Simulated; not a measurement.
SrAs2Ru2:

```
Ru Sr As
1.0
    -2.08740    2.08740    5.70048
     2.08740   -2.08740    5.70048
     2.08740    2.08740   -5.70048
Ru Sr As
2 1 2
Direct
  0.75000 0.25000 0.50000
  0.25000 0.75000 0.50000
  0.00000 0.00000 0.00000
  0.35678 0.35678 0.00000
  0.64322 0.64322 0.00000
```

The cell is a database's computed one.

* Program: an electronic-structure code
* Task: relaxation of cell and atoms
* Functional: LDA
* Potentials or basis: built-in PAW
* Cutoff: 420 eV (not typed: the program's choice for these potentials)
* k mesh: 9 × 9 × 9
* Occupations: fermi-dirac, width 0.05 eV
* Spin: no spin polarisation

At the start: volume 19.87 Å³/atom.

Where does the relaxation end?

It ends after 7 steps and the volume is 18.47 Å³/atom (-7.0 %); space group I4/mmm (No. 139, to 0.05 Å).

The path:
```tsv
step	energy change (eV)	largest force (eV/Å)	volume (Å³)
1	0.0000	0.1756	99.35
2	-0.0705	0.2230	90.57
3	-0.1069	0.0607	93.31
4	-0.1103	0.0044	92.91
5	-0.1116	0.0132	92.41
6	-0.1117	0.0004	92.37
7	-0.1108	0.0002	92.37
```

Final structure:
```xyz
5
Lattice="-2.0707 2.0707 5.3858 2.0707 -2.0707 5.3858 2.0707 2.0707 -5.3858" Properties=species:S:1:pos:R:3 pbc="T T T"
Ru    0.0000    2.0707    2.6929
Ru    2.0707    0.0000    2.6929
Sr    0.0000    0.0000    0.0000
As    0.0000    0.0000    3.8964
As    0.0000    0.0000    6.8751
```

Caveat: the plane-wave basis is chosen anew once the cell has moved, so the energies of steps on either side of that aren't comparable; the PAW data sets come from PBE, with cores solved anew for the run's functional, which leaves a small shift of forces and pressure.

Cost: the LDA cell relaxation behind this (5 atoms in its input) needed 27 s on 2 threads of Intel Xeon 6975P-C (Granite Rapids), with a peak memory of 0.59 GiB. The command was `dft run input.yaml --threads 2 --pin off --max-ram 5632MiB --backend cpu --events-out ev --progress --plain --runs-dir out`. The host was shared, so the time is rough. The program was a development build.
